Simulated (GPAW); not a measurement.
Crystal: TaRu.

```xyz
2
Lattice="3.0530 0.0000 0.0000 0.0000 3.0530 0.0000 0.0000 0.0000 3.3890" Properties=species:S:1:pos:R:3 pbc="T T T"
Ta    1.5265    1.5265    1.6945
Ru    0.0000    0.0000    0.0000
```

Base run:

```yaml
Program: GPAW 26.7.0
Functional: r2SCAN
Potentials_or_basis: GPAW PAW data sets (gpaw-data 1.2.1)
Cutoff: 600 eV
Basis: pw
k_mesh: 9 × 9 × 8
Occupations: fermi-dirac, width 0.05 eV
Spin: no spin polarisation
```

Its results: band gap on the k mesh none (metal or under the smearing width); pressure 0.4 GPa.

Q: After a change of settings the same cell gave: band gap on the k mesh none (metal or under the smearing width); pressure 3.3 GPa. Which change was it?
A. functional from r2SCAN to SCAN
B. functional from r2SCAN to RPBE; potentials or basis from GPAW PAW data sets (gpaw-data 1.2.1) to the program's PAW data sets (release 1.2.1) made for this functional
C. functional from r2SCAN to PBE
D. functional from r2SCAN to AM05; potentials or basis from GPAW PAW data sets (gpaw-data 1.2.1) to PAW data sets generated in the run's folder for this functional

A: C.

Caveats: the PAW data sets were made with another functional, which shifts forces and pressure a little (some runs).

Run times: 9 timed runs behind this (inputs of 2 atoms) needed 20 to 69 s of wall time each (median 24 s), on one thread of Intel Xeon 6975P-C (Granite Rapids). Among them: RPBE single point, 23 s; PBE single point, 23 s; AM05 single point, 26 s; r2SCAN single point, 61 s; SCAN single point, 69 s. Each time covers all that its run computed. The hosts were shared, so the times are rough.
